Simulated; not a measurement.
Crystal: CuO.

```
Cu O
1.0
     4.16094    0.00000    0.00000
     0.00000    4.16094    0.00000
     0.00000    0.00000    3.88764
Cu O
3 3
Direct
  0.97755 0.98817 0.96033
  0.03967 0.52611 0.51817
  0.48116 0.99342 0.50592
  0.01104 0.50282 0.97548
  0.46136 0.98875 0.98674
  0.02922 0.00073 0.55336
```

The cell comes from a database or a generator and needn't be the stable form of this composition.

```yaml
Program: an electronic-structure code
Task: relaxation of cell and atoms
Functional: BLYP
Dispersion: D3(BJ)
Potentials_or_basis: built-in PAW
Cutoff: "420 eV (not typed: the program's choice for these potentials)"
k_mesh: 7 × 7 × 7
Occupations: fermi-dirac, width 0.05 eV
Spin: no spin polarisation
```

At the start: volume 11.22 Å³/atom.

Q: How do energy, volume and symmetry change on relaxing?

A: It ends after 7 steps and the volume is 11.13 Å³/atom (-0.8 %); space group P4/mmm (No. 123, to 0.05 Å).

Step by step:
| step | energy change (eV) | largest force (eV/Å) | volume (Å³) |
| --- | --- | --- | --- |
| 1 | 0.0000 | 10.1187 | 67.31 |
| 2 | -1.1274 | 5.8200 | 67.01 |
| 3 | -2.0478 | 0.0724 | 66.91 |
| 4 | -2.0524 | 0.0049 | 67.02 |
| 5 | -2.0540 | 0.0006 | 66.82 |
| 6 | -2.0541 | 0.0001 | 66.79 |
| 7 | -2.0516 | 0.0001 | 66.79 |

Final structure:
```
Cu O
1.0
     4.13940    0.00000    0.00001
     0.00000    4.13940    0.00000
     0.00001    0.00000    3.89806
Cu O
3 3
Direct
  0.00001 0.00001 0.00000
  0.99996 0.50000 0.50000
  0.50001 0.99998 0.50000
  0.00000 0.50001 0.00000
  0.50001 0.00000 0.00000
  0.00001 0.00001 0.50000
```

Caveat: the plane-wave basis is chosen anew once the cell has moved, so the energies of steps on either side of that aren't comparable; the pressure holds a Pulay correction of +0.8 GPa for the finite cutoff; an odd number of electrons without spin polarisation forces a metal; a magnetic or distorted state may lie lower; the run has no spin polarisation; pairwise dispersion overbinds metals, which lowers pressure and volume; the PAW data sets come from PBE, with cores solved anew for the run's functional, which leaves a small shift of forces and pressure.

Time and hardware: the BLYP+D3(BJ) cell relaxation behind this (6 atoms in its input) needed 3.8 min (wall time) on 2 threads of Arm Neoverse V2, with a peak memory of 0.62 GiB. The command was `dft run input.yaml --threads 2 --pin off --max-ram 5632MiB --backend cpu --events-out ev --progress --plain --runs-dir out`. The host was shared, so the time is rough. The program was a development build.
